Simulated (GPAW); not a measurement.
Crystal: ZrOs.

```xyz
2
Lattice="3.2630 0.0000 0.0000 0.0000 3.2630 0.0000 0.0000 0.0000 3.2630" Properties=species:S:1:pos:R:3 pbc="T T T"
Os    0.0000    0.0000    0.0000
Zr    1.6315    1.6315    1.6315
```

| Item | Value |
| --- | --- |
| Program | GPAW 26.7.0 |
| Task | relaxation of cell and atoms |
| Functional | LDA |
| Potentials or basis | the program's PAW data sets (release 1.2.1) made for this functional |
| Cutoff | 600 eV |
| Basis | pw |
| k mesh | 8 × 8 × 8 |
| Occupations | gaussian, width 0.1 eV |
| Spin | no spin polarisation |

At the start: pressure -9.0 GPa; volume 17.37 Å³/atom.

Question: Where does the relaxation end?

Answer: Over 4 steps the energy falls by 21.0 meV/atom and the volume is 16.63 Å³/atom (-4.2 %); space group Pm-3m (No. 221, to 0.05 Å).

The path:
```csv
step,energy change (eV),largest force (eV/Å),pressure (GPa),volume (Å³)
1,0.0000,0.0000,-9.04,34.74
2,-0.0307,0.0000,-4.85,34.02
3,-0.0419,0.0000,0.20,33.24
4,-0.0419,0.0000,-0.01,33.27
```

Final structure:
```cif
data_structure
_symmetry_space_group_name_H-M 'P 1'
_symmetry_Int_Tables_number 1
_cell_length_a 3.2162
_cell_length_b 3.2162
_cell_length_c 3.2162
_cell_angle_alpha 90.000
_cell_angle_beta 90.000
_cell_angle_gamma 90.000
_cell_volume 33.27
loop_
_atom_site_label
_atom_site_type_symbol
_atom_site_fract_x
_atom_site_fract_y
_atom_site_fract_z
_atom_site_occupancy
Os1 Os 0.00000 0.00000 0.00000 1
Zr1 Zr 0.50000 0.50000 0.50000 1
```

Caveat: the real-space grid changes only in steps as the cell moves.

The LDA cell relaxation behind this (2 atoms in its input) took 64 s of wall time on one thread of Arm Neoverse V1. The host was shared with other jobs, which can slow a run.
